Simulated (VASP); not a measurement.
# FeSb2 (Pnnm) in VASP: notebook, part 2 of 2

VASP 6.6.1. Earlier steps stand in the parts before.

**3. Relaxation of cell and atoms, PBEsol, collinear spin, ferromagnetic start**

INCAR reads:

```
PREC = Accurate
ENCUT = 600
EDIFF = 1E-7
ISMEAR = -1
SIGMA = 0.05
LREAL = F
LASPH = T
NELM = 120
ALGO = Normal
ISIF = 3
LWAVE = F
LCHARG = F
ISPIN = 2
MAGMOM = 2.5 2.5 0 0 0 0
LORBIT = 11
LMAXMIX = 4
GGA = PS
IBRION = 2
NSW = 80
EDIFFG = -0.01
LEFG = T
```

KPOINTS reads:

```
Automatic mesh
0
Gamma
  6 5 10
```

POSCAR reads:

```
FeSb2                                   
1.0
    5.8230000000      0.0000000000      0.0000000000
    0.0000000000      6.5230000000      0.0000000000
    0.0000000000      0.0000000000      3.1940000000
  Fe              Sb            
     2     4
Direct
     0.0000000000000000    0.0000000000000000    0.0000000000000000
     0.5000000000000000    0.5000000000000000    0.5000000000000000
     0.1927736480509221    0.6464453985609905    0.0000000000000000
     0.8072263519490780    0.3535546014390094    0.0000000000000000
     0.6927736480509220    0.8535546014390095    0.5000000000000000
     0.3072263519490779    0.1464453985609906    0.5000000000000000
```

Potentials or basis: VASP PAW PBE potentials, release 64 (Fe, Sb).

Launch:

```sh
cat potpaw_PBE.64/Fe/POTCAR potpaw_PBE.64/Sb/POTCAR > POTCAR
mpirun -np 1 vasp_std > vasp.out
```

OUTCAR:

```text
PREC = Accurate
   ENCUT = 600
   EDIFF = 1E-7
   ISMEAR = -1
   LREAL = F
   LASPH = T
   NELM = 120
   ISIF = 3
   ISPIN = 2
   LORBIT = 11
   GGA = PS
   IBRION = 2
   NSW = 80
   EDIFFG = -0.01

 ion  position               nearest neighbor table
   1  0.000  0.000  0.000-   3 2.56   4 2.56   5 2.58   6 2.58   5 2.58   6 2.58
   2  0.500  0.500  0.500-   5 2.56   6 2.56   3 2.58   4 2.58   3 2.58   4 2.58
   3  0.193  0.646  0.000-   1 2.56   2 2.58   2 2.58   4 2.95   5 3.59   5 3.59   5 3.59   5 3.59
                             6 3.69   6 3.69   6 3.69   6 3.69
   4  0.807  0.354  0.000-   1 2.56   2 2.58   2 2.58   3 2.95   6 3.59   6 3.59   6 3.59   6 3.59
                             5 3.69   5 3.69   5 3.69   5 3.69
   5  0.693  0.854  0.500-   2 2.56   1 2.58   1 2.58   6 2.95   3 3.59   3 3.59   3 3.59   3 3.59
                             4 3.69   4 3.69   4 3.69   4 3.69
   6  0.307  0.146  0.500-   2 2.56   1 2.58   1 2.58   5 2.95   4 3.59   4 3.59   4 3.59   4 3.59
                             3 3.69   3 3.69   3 3.69   3 3.69

  LATTYP: Found a simple orthorhombic cell.
 ALAT       =     3.1940000000
 B/A-ratio  =     1.8231058234
 C/A-ratio  =     2.0422667502

  Lattice vectors:

 A1 = (   0.0000000000,   0.0000000000,   3.1940000000)
 A2 = (   5.8230000000,   0.0000000000,   0.0000000000)
 A3 = (   0.0000000000,   6.5230000000,   0.0000000000)

Analysis of symmetry for initial positions (statically):
=====================================================================
 Subroutine PRICEL returns:
 Original cell was already a primitive cell.

 Routine SETGRP: Setting up the symmetry group for a
 simple orthorhombic supercell.

 Subroutine GETGRP returns: Found  8 space group operations
 (whereof  4 operations were pure point group operations)
 out of a pool of  8 trial point group operations.

The static configuration has the point symmetry C_2h.
 The point group associated with its full space group is D_2h.

Analysis of symmetry for dynamics (positions and initial velocities):
=====================================================================
[... 1207 lines left out ...]

 [... further k-points ...]

 spin component 2

 k-point     1 :       0.0000    0.0000    0.0000
  band No.  band energies     occupation
      1      -4.0690      1.00000
      2      -1.1649      1.00000
      3      -0.9491      1.00000
      4      -0.5063      1.00000
      5       2.7092      1.00000
      6       3.7915      1.00000
[... 696 lines left out ...]
  FREE ENERGIE OF THE ION-ELECTRON SYSTEM (eV)
  ---------------------------------------------------
  free  energy   TOTEN  =       -36.7152220526 eV

  energy  without entropy=      -36.6979319007  energy(sigma->0) =      -36.70657698

 Electric field gradients (V/A^2)
---------------------------------------------------------------------
 ion       V_xx      V_yy      V_zz      V_xy      V_xz      V_yz
---------------------------------------------------------------------
   1     -20.328   -80.139   100.467    19.476     0.000    -0.000
   2     -20.328   -80.139   100.467   -19.476     0.000    -0.000
   3     -67.048  -102.341   169.389   144.683     0.000     0.000
   4     -67.048  -102.341   169.389   144.683    -0.000    -0.000
   5     -67.048  -102.341   169.389  -144.683    -0.000     0.000
   6     -67.048  -102.341   169.389  -144.683     0.000    -0.000
---------------------------------------------------------------------

 Electric field gradients after diagonalization (V/A^2)
 (convention: |V_zz| > |V_xx| > |V_yy|)
----------------------------------------------------------------------
 ion       V_xx      V_yy      V_zz     asymmetry (V_yy - V_xx)/ V_zz
----------------------------------------------------------------------
   1     -85.922   -14.545   100.467       0.710
   2     -85.922   -14.545   100.467       0.710
   3     169.389    61.061  -230.449       0.470
   4     169.389    61.061  -230.449       0.470
   5     169.389    61.061  -230.449       0.470
   6     169.389    61.061  -230.449       0.470
----------------------------------------------------------------------

           NMR quadrupolar parameters

 Cq : quadrupolar parameter    Cq=e*Q*V_zz/h
 eta: asymmetry parameters     (V_yy - V_xx)/ V_zz
 Q  : nuclear electric quadrupole moment in mb (millibarn)
----------------------------------------------------------------------
 ion       Cq(MHz)       eta       Q (mb)
----------------------------------------------------------------------
   1       0.243       0.710       1.000
   2       0.243       0.710       1.000
   3      -0.557       0.470       1.000
   4      -0.557       0.470       1.000
   5      -0.557       0.470       1.000
   6      -0.557       0.470       1.000
----------------------------------------------------------------------

 reached required accuracy - stopping structural energy minimisation

 total charge

# of ion       s       p       d       tot
------------------------------------------
    1        0.396   0.504   6.507   7.407
    2        0.396   0.504   6.507   7.407
    3        1.152   1.244   0.071   2.467
    4        1.152   1.244   0.071   2.467
    5        1.152   1.244   0.071   2.467
    6        1.152   1.244   0.071   2.467
--------------------------------------------------
tot          5.401   5.983  13.299  24.683

 magnetization (x)

# of ion       s       p       d       tot
------------------------------------------
    1       -0.000  -0.000  -0.000  -0.000
    2       -0.000  -0.000  -0.000  -0.000
    3        0.000   0.000   0.000   0.000
    4        0.000   0.000   0.000   0.000
    5        0.000   0.000   0.000   0.000
    6        0.000   0.000   0.000   0.000
--------------------------------------------------
tot          0.000   0.000  -0.000  -0.000
```

OSZICAR:

```text
N       E                     dE             d eps       ncg     rms          rms(c)
DAV:   1     0.247706350585E+03    0.24771E+03   -0.14726E+04  7200   0.145E+03
DAV:   2    -0.166119587104E+02   -0.26432E+03   -0.25531E+03  7214   0.313E+02
DAV:   3    -0.379107266003E+02   -0.21299E+02   -0.20094E+02  9921   0.959E+01
[... 113 lines left out ...]
DAV:   4    -0.367152305031E+02   -0.16725E-04   -0.36330E-04  7660   0.101E-01    0.311E-02
DAV:   5    -0.367152224745E+02    0.80286E-05   -0.29041E-05 10827   0.753E-02    0.990E-03
DAV:   6    -0.367152225326E+02   -0.58086E-07   -0.17887E-06  8989   0.156E-02    0.602E-03
DAV:   7    -0.367152221214E+02    0.41115E-06   -0.73201E-07  8720   0.118E-02    0.115E-03
DAV:   8    -0.367152220526E+02    0.68867E-07   -0.81603E-08  3922   0.234E-03
   9 F= -.36715222E+02 E0= -.36706577E+02  d E =-.990852E-04  mag=    -0.0000
```

CONTCAR:

```text
FeSb2
   1.00000000000000
     5.7726810133499322   -0.0000000000000000    0.0000000000000000
     0.0000000000000000    6.4269025971286107    0.0000000000000000
     0.0000000000000000    0.0000000000000000    3.1215176448265329
  Fe              Sb
     2     4
Direct
     0.0000000000000000    0.0000000000000000    0.0000000000000000
     0.5000000000000000    0.5000000000000000    0.5000000000000000
     0.1913012736576734    0.6467623757561481    1.0000000000000000
     0.8086987263423266    0.3532376242438518    0.0000000000000000
     0.6913012736576734    0.8532376242438519    0.5000000000000000
     0.3086987263423266    0.1467623757561482    0.5000000000000000

  0.00000000E+00  0.00000000E+00  0.00000000E+00
  0.00000000E+00  0.00000000E+00  0.00000000E+00
  0.00000000E+00  0.00000000E+00  0.00000000E+00
  0.00000000E+00  0.00000000E+00  0.00000000E+00
  0.00000000E+00  0.00000000E+00  0.00000000E+00
  0.00000000E+00  0.00000000E+00  0.00000000E+00
```

Wall time 78 min (1 thread of Intel Xeon Platinum 8175M at 2.50GHz (Skylake/Cascade Lake), shared host); peak memory 0.61 GiB.

What came out:

```yaml
Free_energy: -36.7152 eV
Relaxed_volume: 19.30 Å³/atom
Relaxed_cell: a = 5.773 Å, b = 6.427 Å, c = 3.122 Å, α = 90.00°, β = 90.00°, γ = 90.00°
Space_group_after_relaxing_to_0.05_Å: Pnnm (No. 58)
Energy_gained_by_relaxing: 14.8 meV/atom
Ionic_steps: 9
Pressure_after_relaxing: 0.0 GPa
Largest_force_after_relaxing: 0.006 eV/Å
Band_gap_on_the_k_mesh: none (metal or under the smearing width)
Net_moment: 0.00 μB per cell
Valence_electrons_inside_the_program's_atomic_spheres: Fe 7.41; Sb 2.47
```

Forces in eV/Å, atoms in the order of the input:
```
Fe   0.000  0.000  0.000
Fe   0.000  0.000  0.000
Sb   0.006  0.000  0.000
Sb  -0.006  0.000  0.000
Sb   0.006  0.000  0.000
Sb  -0.006  0.000  0.000
```

Stress tensor (GPa, compression positive):
```
 0.01  0.00  0.00
 0.00  0.07  0.00
 0.00  0.00 -0.05
```

The path:
```tsv
step	energy change (eV)	largest force (eV/Å)	pressure (GPa)	volume (Å³)
1	0.0000	0.0012	-4.81	121.32
2	0.0060	0.1550	6.01	110.97
3	-0.0836	0.0746	0.00	116.05
4	-0.0835	0.0761	0.11	115.94
5	-0.0876	0.0522	0.09	115.81
6	-0.0882	0.0410	0.11	115.74
7	-0.0885	0.0121	-0.13	115.96
8	-0.0885	0.0159	-0.13	115.93
9	-0.0886	0.0061	0.01	115.81
```

Final structure:
```xyz
6
Lattice="5.7727 0.0000 0.0000 0.0000 6.4269 0.0000 0.0000 0.0000 3.1215" Properties=species:S:1:pos:R:3 pbc="T T T"
Fe    0.0000    0.0000    0.0000
Fe    2.8863    3.2135    1.5608
Sb    1.1043    4.1567    3.1215
Sb    4.6684    2.2702    0.0000
Sb    3.9907    5.4837    1.5608
Sb    1.7820    0.9432    1.5608
```

Electric field gradients, principal values (V/Å²):
```
atom      Vxx      Vyy       Vzz
1 Fe  -14.545  -85.922   100.467
2 Fe  -14.545  -85.922   100.467
3 Sb   61.061  169.389  -230.449
4 Sb   61.061  169.389  -230.449
5 Sb   61.061  169.389  -230.449
6 Sb   61.061  169.389  -230.449
```

Caveat: the starting moments collapsed, and a magnetic state may lie lower; the PAW data sets were made with another functional, which shifts forces and pressure a little. The run has no spin-orbit coupling, so splittings on Sb are missing.

**4. Relaxation of the atoms, PBEsol, collinear spin, ferromagnetic start (a relaxed cell with its volume scaled by 0.98)**

Edit INCAR of step 3 so:

```diff
@@ -1,3 +1,3 @@
 PREC = Accurate
-ENCUT = 600
+ENCUT = 520
 EDIFF = 1E-7
@@ -9,3 +9,3 @@
 ALGO = Normal
-ISIF = 3
+ISIF = 2
 LWAVE = F
```

KPOINTS is that of step 3.

Edit POSCAR of step 3 so:

```diff
@@ -2,5 +2,5 @@
 1.0
-    5.8230000000      0.0000000000      0.0000000000
-    0.0000000000      6.5230000000      0.0000000000
-    0.0000000000      0.0000000000      3.1940000000
+    5.7839182855      0.0000000000      0.0000000000
+    0.0000000000      6.4792201574      0.0000000000
+    0.0000000000      0.0000000000      3.1725631125
   Fe              Sb
```

Launch:

```sh
cat potpaw_PBE.64/Fe/POTCAR potpaw_PBE.64/Sb/POTCAR > POTCAR
mpirun -np 1 vasp_std > vasp.out
```

Wall time 15 min (1 thread of Intel Xeon Platinum 8175M at 2.50GHz (Skylake/Cascade Lake), shared host); peak memory 0.49 GiB.

Results (log left out):

```yaml
Free_energy: -36.6844 eV
Energy_gained_by_relaxing: 0.0 meV/atom
Ionic_steps: 3
Pressure_after_relaxing: -2.8 GPa
Band_gap_on_the_k_mesh: none (metal or under the smearing width)
Net_moment: 0.00 μB per cell
Valence_electrons_inside_the_program's_atomic_spheres: Fe 7.36; Sb 2.45
```

Stress tensor (GPa, compression positive):
```
-2.20  0.00  0.00
 0.00 -2.69  0.00
 0.00  0.00 -3.37
```

The path:
| step | energy change (eV) | largest force (eV/Å) | pressure (GPa) |
| --- | --- | --- | --- |
| 1 | 0.0000 | 0.0344 | -2.72 |
| 2 | -0.0002 | 0.0162 | -2.74 |
| 3 | -0.0002 | 0.0014 | -2.75 |

Final structure:
```
Fe Sb
1.0
     5.78392    0.00000    0.00000
     0.00000    6.47922    0.00000
     0.00000    0.00000    3.17256
Fe Sb
2 4
Direct
  0.00000 0.00000 0.00000
  0.50000 0.50000 0.50000
  0.19228 0.64670 0.00000
  0.80772 0.35330 0.00000
  0.69228 0.85330 0.50000
  0.30772 0.14669 0.50000
```

Levels at points of the mesh, in eV from the Fermi level:
Spin up:
```csv
k point,band 15,band 16,band 17,band 18,band 19,band 20,band 21,band 22
"(0.00, 0.00, 0.00)",-0.56,-0.36,-0.33,-0.20,1.11,2.17,3.85,4.27
"(0.50, 0.00, 0.00)",-0.39,-0.39,-0.39,-0.39,2.69,2.69,3.55,3.55
"(0.00, 0.00, 0.50)",-0.98,-0.98,-0.33,-0.33,0.19,0.19,1.49,1.49
"(0.50, 0.00, 0.50)",-0.86,-0.86,-0.37,-0.37,0.31,0.31,1.25,1.25
```
Spin down:
```tsv
k point	band 16	band 17	band 18	band 19	band 20	band 21
(0.00, 0.00, 0.00)	-0.36	-0.33	-0.20	1.11	2.17	3.85
(0.50, 0.00, 0.00)	-0.39	-0.39	-0.39	2.69	2.69	3.55
(0.00, 0.00, 0.50)	-0.98	-0.33	-0.33	0.19	0.19	1.49
(0.50, 0.00, 0.50)	-0.86	-0.37	-0.37	0.31	0.31	1.25
```

Electric field gradients, principal values (V/Å²):
```csv
atom,Vxx,Vyy,Vzz
1 Fe,-15.322,-84.607,99.929
2 Fe,-15.322,-84.607,99.929
3 Sb,62.975,164.056,-227.032
4 Sb,62.975,164.056,-227.032
5 Sb,62.975,164.056,-227.032
6 Sb,62.975,164.056,-227.032
```

Caveat: the starting moments collapsed, and a magnetic state may lie lower; the PAW data sets were made with another functional, which shifts forces and pressure a little.
